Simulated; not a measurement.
Charge transition levels of the Li on the Na site in NaH, term by term

The calculation used an electronic-structure code, DFT PBE, scalar-relativistic, plane waves, PAW. (420 eV cutoff, 2×2×2 k-mesh, shifted by half a step, Gaussian smearing of 0.01 eV, collinear spin in charge +1, -1 alone)

Host crystal, relaxed:

```cif
data_structure
_symmetry_space_group_name_H-M 'P 1'
_symmetry_Int_Tables_number 1
_cell_length_a 3.4160
_cell_length_b 3.4160
_cell_length_c 3.4160
_cell_angle_alpha 60.000
_cell_angle_beta 60.000
_cell_angle_gamma 60.000
_cell_volume 28.19
loop_
_atom_site_label
_atom_site_type_symbol
_atom_site_fract_x
_atom_site_fract_y
_atom_site_fract_z
_atom_site_occupancy
Na1 Na 0.00000 0.00000 0.00000 1
H1 H 0.50000 0.50000 0.50000 1
```

The Li on the Na site was set at (0.000, 0.000, 0.000) of the host cell, in a supercell of 32 sites (451 Å³), relaxed at fixed cell in each charge q. The host's Kohn–Sham gap is 3.76 eV and its static dielectric constant 10.1 (mean). For each charge: the supercell's free energy over the neutral one with q electrons exchanged at the valence band top, F(q) − F(0) + qE_v; the image-charge term; and the term that aligns the potential far from the defect with the host's.

| q | F(q) − F(0) + qE_v (eV) | image charge (eV) | alignment (eV) |
| --- | --- | --- | --- |
| +1 | 0.189 | 0.268 | -0.430 |
| 0 | 0.000 | 0.000 | 0.000 |
| -1 | 4.172 | 0.268 | 0.130 |

Q: Add the terms and find the levels between neighbouring charges, ε(q/q′) = [A(q′) − A(q)]/(q − q′), with and without the two corrections.

A: A(q): 0.027 eV for +1, 0.000 eV for 0, 4.571 eV for -1.
| level | corrected (eV over E_v) | uncorrected (eV) |
| --- | --- | --- |
| (+1/0) | -0.03 | -0.19 |
| (0/-1) | 4.57 | 4.17 |

As a check, a point charge in a simple cubic cell of this volume has q²αe²/(2εL) = 0.263 q² eV (e² = 14.40 eV Å, α = 2.837, L = 7.67 Å); the shape of the real cell can change it somewhat. The term grows as q², so it pushes donor levels down and acceptor levels up. The program doubts the alignment for q = +1, -1, so levels beside it are uncertain by about that term.

Q: Which of these charges is lowest with the Fermi level at the valence band top, at mid-gap and at the conduction band bottom?

A: The line A(q) + qE_F that lies lowest gives the charge: 0 at E_F = 0.00 eV, 0 at E_F = 1.88 eV, 0 at E_F = 3.76 eV. (+1/0) and (0/-1) fall outside this Kohn–Sham gap, so the change of charge isn't reached within it; the real gap is usually wider and may hold a localised level, while a level that comes from a carrier in the host's bands only marks the band edge and moves with it. In charge +1, -1 the cell has partly filled levels, from a carrier spread over the host's bands, a defect level that the small cell broadens into a band, or a degenerate defect level that the symmetric start can't split, so the levels beside it are doubtful. In charge +1 the extra carrier may sit in the host's bands, sampled away from their edge; a term of -0.03 eV would put the level beside it at that edge (it also undoes corrections that don't apply to a spread carrier) and isn't included above. In charge -1 the extra carrier may sit in the host's bands, sampled away from their edge; a term of -0.77 eV would put the level beside it at that edge (it also undoes corrections that don't apply to a spread carrier) and isn't included above. Charges beyond those computed could lie lower near the band edges.

Q: The neutral defect forms at -0.10 eV with atoms taken from and returned to the elements. What are the formation energies at those three Fermi levels, and what share of sites would hold the defect at 1200 K with E_F at mid-gap, if the host still stood at that temperature?

A: E_f = E_f(0) + A(q) + qE_F = -0.10, -0.10, -0.10 eV. With E_f this low the dilute formula fails: it would go in as a solid solution, not as isolated defects, or these chemical potentials lie outside the host's range of stability. Both elements stand at their elemental potentials, a limit that the host or competing compounds often put out of reach. The small cell and the narrow Kohn–Sham gap leave errors of tenths of an eV or more.

Run times: 7 of the runs behind this took 2.2 to 15 s of wall time each (median 4.1 s), on 1 to 4 threads of Arm Neoverse V2 (where recorded). Among them: PBE single point, 2.5 s on 4 threads; PBE relaxation (3 runs), 7.2 to 15 s each on 4 threads. Launch command of the longest: `dft run input.yaml --threads 4 --pin off --max-ram 6144MiB --backend cpu --events-out ev --progress --plain --runs-dir out`. Each time covers all that its run computed. Some machines were shared with other jobs. The program was a development build.
